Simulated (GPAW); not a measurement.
# SnS2 (P6_3mc) in GPAW: reference runs

How does SnS2 come out in PBE? The cell is run as given.

Everything below comes from runs of GPAW 26.7.0. Logs are shortened: lines on timing, memory, paths and dates and some standing lists are left out, and cuts for length are marked. The log counts tension as positive stress, the text compression.

### Step 1. The structure

It takes space group P6_3mc (No. 186, hexagonal). Conventional cell: a = 3.676 Å, b = 3.676 Å, c = 12.339 Å, α = 90.00°, β = 90.00°, γ = 120.00°. Around Sn (site symmetry 3m) lie 6 S at 2.58 Å. S (site symmetry 3m) has 3 Sn at 2.58 Å as nearest neighbours. Around S (site symmetry 3m) lie 3 Sn at 2.58 Å.

Measurements of this composition are mostly on another form, of space group No. 164.

### Step 2. Single point, PBE

run.py reads:

```python
from ase import Atoms
from ase.dft.bandgap import bandgap
from ase.io import write
from ase.units import Bohr, GPa
from gpaw import GPAW, PW
from gpaw.elf import elf_from_dft_calculation

atoms = Atoms(['Sn', 'Sn', 'S', 'S', 'S', 'S'],
              cell=[[3.6758468805, 0.0, 0.0],
                    [-1.8379234402, 3.1833767789, 0.0],
                    [0.0, 0.0, 12.33894862]],
              scaled_positions=[[0.6666666667, 0.3333333333, 0.12501007],
                                [0.3333333333, 0.6666666667, 0.62501007],
                                [0.0, 0.0, 0.50658781],
                                [0.0, 0.0, 0.00658781],
                                [0.3333333333, 0.6666666667, 0.24340412],
                                [0.6666666667, 0.3333333333, 0.74340412]],
              pbc=True)

calc = GPAW(mode=PW(600),
            xc='PBE',
            kpts={'size': (8, 8, 3), 'gamma': True},
            occupations={'name': 'fermi-dirac', 'width': 0.05},
            nbands=43,
            convergence={'density': 1e-05, 'energy': 1e-05},
            maxiter=150,
            txt='gpaw.txt')
atoms.calc = calc
energy = atoms.get_potential_energy()
forces = atoms.get_forces()
stress = atoms.get_stress()
calc.write('gs.gpw')
write('result.traj', atoms)
print(f'Energy: {energy:.6f} eV')
print('Forces (eV/A):')
print(forces.round(4))
print('Stress (GPa):', (stress / GPa).round(3))
print('Fermi level:', round(calc.get_fermi_level(), 4), 'eV')
print(f'Gap: {bandgap(calc)[0]:.4f} eV, direct: {bandgap(calc, direct=True)[0]:.4f} eV')

# fields on the real-space grid
write('density.cube', atoms, data=calc.get_pseudo_density() * Bohr**3)
write('potential.cube', atoms, data=calc.get_electrostatic_potential())
write('elf.cube', atoms, data=elf_from_dft_calculation(calc).data)
```

Potentials or basis: GPAW PAW data sets (gpaw-data 1.2.1), pw.

The run is started by

```bash
OMP_NUM_THREADS=1 python run.py
```

gpaw.txt:

```text
__  _  _
 | _ |_)|_||  |
 |__||  | ||/\| - 26.7.0

Input parameters:
  mode=PW(ecut=600.0),
  convergence={'density': 1e-05, 'energy': 1e-05},
  kpts=MonkhorstPack(size=(8, 8, 3), gamma=True),
  maxiter=150,
  nbands=43,
  occupations=Occupations(name='fermi-dirac', width=0.05),
  xc=XC(name='PBE')

Diagonalizing LCAO Hamiltonian
Converting LCAO to pw mode

            S

        Sn

       S

        S

            Sn

       S

Atoms  # Å, Bohr magnetons
|   | symbol |         x |        y |        z |    initial magnetic moments |
|---|--------|-----------|----------|----------|-----------------------------|
| 0 |     Sn |  1.837923 | 1.061126 | 1.542493 | ( 0.0000,  0.0000,  0.0000) |
| 1 |     Sn | -0.000000 | 2.122251 | 7.711967 | ( 0.0000,  0.0000,  0.0000) |
| 2 |      S |  0.000000 | 0.000000 | 6.250761 | ( 0.0000,  0.0000,  0.0000) |
| 3 |      S |  0.000000 | 0.000000 | 0.081287 | ( 0.0000,  0.0000,  0.0000) |
| 4 |      S | -0.000000 | 2.122251 | 3.003351 | ( 0.0000,  0.0000,  0.0000) |
| 5 |      S |  1.837923 | 1.061126 | 9.172825 | ( 0.0000,  0.0000,  0.0000) |

Unit cell  # Å
| periodic |         x |        y |         z |   lengths |     angles |
|----------|-----------|----------|-----------|-----------|------------|
|      yes |  3.675847 | 0.000000 |  0.000000 |  3.675847 |  90.000000 |
|      yes | -1.837923 | 3.183377 |  0.000000 |  3.675847 |  90.000000 |
|      yes |  0.000000 | 0.000000 | 12.338949 | 12.338949 | 120.000000 |

Number of symmetries: 6
Symmetry operations  # r_c * U_cc + t_c -> r_c
|   | kind |            matrix            |
|---|------|------------------------------|
| 0 |  σ   |  1, 1, 0,  0,-1, 0,  0, 0, 1 |
| 1 |  E   |  1, 0, 0,  0, 1, 0,  0, 0, 1 |
| 2 |  C3  |  0, 1, 0, -1,-1, 0,  0, 0, 1 |
| 3 |  σ   |  0,-1, 0, -1, 0, 0,  0, 0, 1 |
| 4 |  σ   | -1, 0, 0,  1, 1, 0,  0, 0, 1 |
| 5 |  C3  | -1,-1, 0,  1, 0, 0,  0, 0, 1 |

BZ-sampling:
  Number of BZ points: 192
  Number of IBZ points: 25

  Monkhorst-Pack size: [8, 8, 3]
  Monkhorst-Pack shift: [0.0625, 0.0625, 0.0]

K-points  # in reciprocal-cell coordinates
|     |                                coordinates |     weight |
|-----|--------------------------------------------|------------|
|   0 | (  0.00000000,   0.00000000,   0.00000000) | 0.00520833 |
|   1 | (  0.00000000,   0.00000000,   0.33333333) | 0.01041667 |
|   2 | (  0.12500000,   0.00000000,  -0.33333333) | 0.03125000 |
|   3 | (  0.12500000,   0.00000000,   0.00000000) | 0.03125000 |
|   4 | (  0.12500000,   0.00000000,   0.33333333) | 0.03125000 |
|   5 | (  0.25000000,  -0.12500000,   0.00000000) | 0.03125000 |
|   6 | (  0.25000000,  -0.12500000,   0.33333333) | 0.06250000 |
|   7 | (  0.25000000,   0.00000000,  -0.33333333) | 0.03125000 |
|   8 | (  0.25000000,   0.00000000,   0.00000000) | 0.03125000 |
|   9 | (  0.25000000,   0.00000000,   0.33333333) | 0.03125000 |
| ... |                                            |            |
|  24 | (  0.50000000,   0.50000000,   0.33333333) | 0.03125000 |

Plane wave coefficients: 4867
Cutoff: 600.0 eV

Spin-components: 1 (collinear spins)
Bands:           43
Projectors:      32
Spin-degeneracy: 2
Datatype:        complex128

Parallelization:
  kpt:    1
  domain: 1
  band:   1

Density:
  Valence electrons: 52.0
  Components: 1
  Grid points: [21 21 70]
  Charge: 0.0  # |e|

Potential:
  Grid points: [21 21 70]

species:
  Sn:
    name:    Tin
    Z:       50.0
    valence: 14
    core:    36
    charge:  0.0  # [|e|]
    compensation charges:
      type: gauss
      rc: 0.38  # [Å]
      lmax: 2
    cutoffs:
      filter: 2.23  # [Å]
      core: 2.35  # [Å]
    projectors
    | kind |    occ | energy [eV] | rcut [Å] |
    |------|--------|-------------|----------|
    |   5s |  2.000 |     -10.538 |    1.201 |
    |   5p |  2.000 |      -3.696 |    1.270 |
    |   4d | 10.000 |     -25.845 |    1.185 |
    |    s |        |      16.674 |    1.201 |
    |    p |        |      23.515 |    1.270 |
    |    d |        |       1.367 |    1.185 |

    Using partial waves for Sn as LCAO basis

  S:
    name:    Sulfur
    Z:       16.0
    valence: 6
    core:    10
    charge:  0.0  # [|e|]
    compensation charges:
      type: gauss
      rc: 0.24  # [Å]
      lmax: 2
    cutoffs:
      filter: 1.77  # [Å]
      core: 1.66  # [Å]
    projectors
    | kind |    occ | energy [eV] | rcut [Å] |
    |------|--------|-------------|----------|
    |   3s |  2.000 |     -17.254 |    0.974 |
    |   3p |  4.000 |      -7.008 |    0.979 |
    |    s |        |       9.957 |    0.974 |
    |    p |        |      20.203 |    0.979 |
    |    d |        |       0.000 |    0.900 |

    Using partial waves for S as LCAO basis

Reference energy: -379451.866204  # eV

eigensolver:
  PPCG
  Converge bands: occupied
  niter=2

density mixing:
  MSR1-Mixer
  Pratt-step length: 0.05
  Maximum mixing coefficient: 0.75
  Old densities: 10
  SVD Regularization: 0.005
  Good broyden scale: 1.0
  Trust region scale: 1.0
  Backstep threshold: 4.0
  History deletion threshold: 6.0
  Fourier metric: weight=20.0, sigma=0.015

occupation numbers:
  Fermi-Dirac:
    width: 0.0500  # eV

poisson solver:
  ecut: 4800.0  # eV

xc functional:
  name: PBE with 2 nearest neighbor stencil

convergence criteria:
[... 6 lines left out ...]
|iter     | |      energy | eigst |  dens |
|---------|-|-------------|-------|-------|
|iter:   1| |  -27.421934 | +0.47 |       |
|iter:   2| |  -27.496207 | -1.23 | -1.13 |
|iter:   3| |  -27.003438 | -1.70 | -1.18 |
|iter:   4| |  -26.869990 | -2.30 | -1.46 |
|iter:   5| |  -26.810637 | -2.55 | -1.76 |
|iter:   6| |  -26.802579 | -3.62 | -2.31 |
|iter:   7| |  -26.799622 | -4.54 | -2.56 |
|iter:   8| |  -26.799641 | -5.10 | -3.04 |
|iter:   9| |  -26.799640c| -6.17 | -3.67 |
|iter:  10| |  -26.799640c| -7.03 | -4.01 |
|iter:  11| |  -26.799640c| -7.88c| -4.55 |
|iter:  12| |  -26.799640c| -8.32c| -5.08c|

Converged in 12 steps
Energy contributions relative to reference atoms: (reference = -379451.866204)

Energy contributions:
  Kinetic:          42.519073
  Coulomb:         -39.219744
  Zero:              0.234866
  External:          0.000000
  Xc:              -30.333834
  Entropy:          -0.000000
  Spinorbit:         0.000000
  ----------------------------
  Free energy:     -26.799640
  Extrapolated:    -26.799640

dipole moment: (-11.810183, -20.455845, -37.835631)  # |e|*Ang

Fermi level: 4.624
Eigenvalues  # (at kpt = [0.000, 0.000, 0.000])
| band index |      eig [eV] | occ [0-2] |
|------------|---------------|-----------|
|          0 |       -16.946 |     2.000 |
|        ... |               |           |
|         18 |         3.251 |     2.000 |
|         19 |         3.313 |     2.000 |
|         20 |         3.313 |     2.000 |
|         21 |         3.634 |     2.000 |
|         22 |         3.634 |     2.000 |
|         23 |         3.707 |     2.000 |
[... 8 lines left out ...]
|         32 |         9.260 |     0.000 |
|         33 |         9.260 |     0.000 |
|        ... |               |           |
|         42 |        15.543 |     0.000 |

Gap: 1.426 eV
Transition (v -> c):
  (s=0, k=5, n=25, [0.25, -0.12, 0.00]) -> (s=0, k=23, n=26, [0.50, 0.50, 0.00])
Direct/indirect transitions are different
Direct gap: 1.644 eV
Transition at: (s=0, k=23, n=25, [0.50, 0.50, 0.00])

Forces  # eV/Ang
|        x |        y |        z |
|----------|----------|----------|
|  0.00000 | -0.00000 |  0.00120 |  # Sn   0
|  0.00000 |  0.00000 |  0.00149 |  # Sn   1
|  0.00000 |  0.00000 | -0.20096 |  # S    2
|  0.00000 |  0.00000 | -0.20106 |  # S    3
| -0.00000 | -0.00000 |  0.19974 |  # S    4
|  0.00000 |  0.00000 |  0.19935 |  # S    5

Stress tensor  # eV/Ang^3
|         x |         y |         z |
|-----------|-----------|-----------|
| -0.011155 |  0.000000 |  0.000000 |
|  0.000000 | -0.011155 |  0.000000 |
|  0.000000 |  0.000000 | -0.013445 |

# Writing to gs.gpw (mode='')
```

It took 1.8 min on 1 thread of Arm Neoverse V2, shared host; peak memory 0.29 GiB.

What came out:

| Item | Value |
| --- | --- |
| Free energy | -26.7996 eV |
| Pressure | 1.9 GPa |
| Largest force | 0.201 eV/Å |
| Band gap on the k mesh | 1.43 eV, indirect (least direct gap 1.64 eV) |

Forces in eV/Å, atoms in the order of the input:
```
Sn   0.000  0.000  0.001
Sn   0.000  0.000  0.001
S    0.000  0.000 -0.201
S    0.000  0.000 -0.201
S    0.000  0.000  0.200
S    0.000  0.000  0.199
```

Caveat: spin-orbit coupling is left out, which moves the levels of the heavy elements; an odd mesh through Γ misses points on the zone boundary, where band edges often lie; this functional lacks dispersion, which binds the layers, so the pressure and a relaxed spacing across them are unreliable.
